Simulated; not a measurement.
# MnRh: biaxial strain in the a-b plane

An exercise on one series of results from a longer session: the logs are not shown, and one member is left open.

Computed with an electronic-structure code (DFT PBEsol, scalar-relativistic, plane waves, PAW, unless a step's input says otherwise).

3 further runs of the same task are left out: 3 set aside as unsound or not needed.

## The starting structure

Symmetry: Pm-3m, No. 221, cubic system. The conventional cell has a = 2.988 Å, b = 2.988 Å, c = 2.988 Å, α = 90.00°, β = 90.00°, γ = 90.00°. Around Mn (site symmetry m-3m) lie 8 Rh at 2.59 Å. Around Rh (site symmetry m-3m) lie 8 Mn at 2.59 Å.

Coordinates:

```
CELL_PARAMETERS angstrom
2.98765 0.00000 0.00000
0.00000 2.98765 0.00000
0.00000 0.00000 2.98765
ATOMIC_POSITIONS crystal
Mn 0.00000 0.00000 0.00000
Rh 0.50000 0.50000 0.50000
```

It is the result of an earlier relaxation at this level (volume 13.33 Å³/atom; gap on the mesh: none (metal), site moments up to 3.4 μB).

The first run:

Contents of input.yaml:

```yaml
crystal:
  lattice:
    - [2.9876452011, 0.0, 0.0]
    - [0.0, 2.9876452011, 0.0]
    - [0.0, 0.0, 2.9876452011]
  atoms:
    - { symbol: Mn, position: [0.0, 0.0, 0.0], spin: 3.69 }
    - { symbol: Rh, position: [0.5, 0.5, 0.5], spin: 0.63 }
basis:
  ecutwfc: 420
kpoints:
  mp_grid: { grid: [18, 18, 18] }
hamiltonian:
  xc: pbesol
scf:
  occupations: { method: gaussian, width: 0.1 }
output:
  forces: true
  stress: true
  eigenvalues: true
  populations: true
magnetization:
  spin_polarized: true
```

The run is started by

```sh
dft run input.yaml --threads 1 --pin off --max-ram 2560MiB --backend cpu --events-out ev --progress --plain --runs-dir out
```

Among the steps run: The unstrained reference; The cell strained by -2.0 %; The cell strained by +2.0 %; The cell strained by -4.0 %; The cell strained by +4.0 %; Strain -6.0 %; At +6.0 %.

One of the session's tables, all rows but one given; the rest of the session is left out.

Lengths are those of the vectors of the cell that was run; stresses in GPa:

```
strain (%)  ΔE (meV/atom)  a (Å)  b (Å)  c (Å)  moment (μB/cell)
      -6.0           56.6  2.808  2.808  3.310              3.59
      -4.0           36.4  2.868  2.868  3.159              3.91
      -2.0            9.5  2.928  2.928  3.058              4.02
      +0.0            0.0  2.988  2.988  2.988              4.04
      +2.0              ?      ?      ?      ?                 ?
      +4.0           34.6  3.107  3.107  2.867              4.07
      +6.0           75.0  3.167  3.167  2.821              4.07
```

**Question.** Estimate the row for strain (%) = +2.0.

Worked estimate for «ΔE (meV/atom)». A straight line through the neighbours (0.0, 0.0) and (4.0, 34.6) gives 0.0 + (34.6 − 0.0) × (2.0 − 0.0) / (4.0 − 0.0) = 17.3; a parabola fitted to 4 rows on both sides gives 9.0.

**Answer.** ΔE (meV/atom): 9.1; a (Å): 3.047; b (Å): 3.047; c (Å): 2.924; moment (μB/cell): 4.06. In «ΔE (meV/atom)» the line misses by +8.2 and the parabola by -0.1.

ΔE is over the unstrained cell. Stress in GPa, positive in compression, on the Cartesian axes of the input. 

Wall time of the runs with 2 atoms in the input: PBEsol single point, 26 s; PBEsol cell relaxation (7 runs), 27 s to 6.2 min each. They ran on one thread of Arm Neoverse V1 or Arm Neoverse V2. The times give a sense of scale, and aren't a controlled comparison. The hosts were shared with other jobs. The program was a development build.
